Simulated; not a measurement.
Runs of the program on SrFeO3. It takes space group Pm-3m (No. 221, cubic). Conventional cell: a = 3.829 Å, b = 3.829 Å, c = 3.829 Å, α = 90.00°, β = 90.00°, γ = 90.00°. Sr (site symmetry m-3m) has 12 O at 2.71 Å as nearest neighbours. Fe (site symmetry m-3m) has 6 O at 1.91 Å as nearest neighbours. Around O (site symmetry 4/mmm) lie 2 Fe at 1.91 Å. The cell is a database's computed one.

```tsv
level	gap on the mesh (eV)	pressure (GPa)	moment (μB)
PBEsol	none	-7.1	3.10
PBE	none	(a)	3.10
LDA	none	(b)	3.09
RPBE	none	5.4	3.11
```

Alike in all rows: task band structure; potentials or basis built-in PAW; spin collinear, ferromagnetic start; cell as given; k mesh 5 × 5 × 5; cutoff (eV) 420; smearing fermi-dirac 0.05 eV.

Q: Estimate the missing entries.

A: (a) 0.2; (b) -13.1.

Caveats: a cell with one magnetic atom can't hold antiferromagnetic order, which such compounds often take; semilocal functionals often make such compounds metallic where correlation or magnetic order opens a gap, which also shifts bond lengths; the PAW data sets come from PBE, with cores solved anew for the run's functional, which leaves a small shift of forces and pressure (some runs).

A k mesh can miss the band edges, and the runs leave out spin-orbit coupling on Sr.

A gap of «none» marks a metal or a gap under the smearing width.

Wall-clock times with 5 atoms in the input: PBE band structure, 5.9 s; PBEsol band structure, 6.1 s; RPBE band structure, 6.3 s; LDA band structure, 8.5 s. They ran on 2 threads of Arm Neoverse V1. This isn't a like-for-like benchmark. The hosts were shared, so the times are rough. The program was a development build.
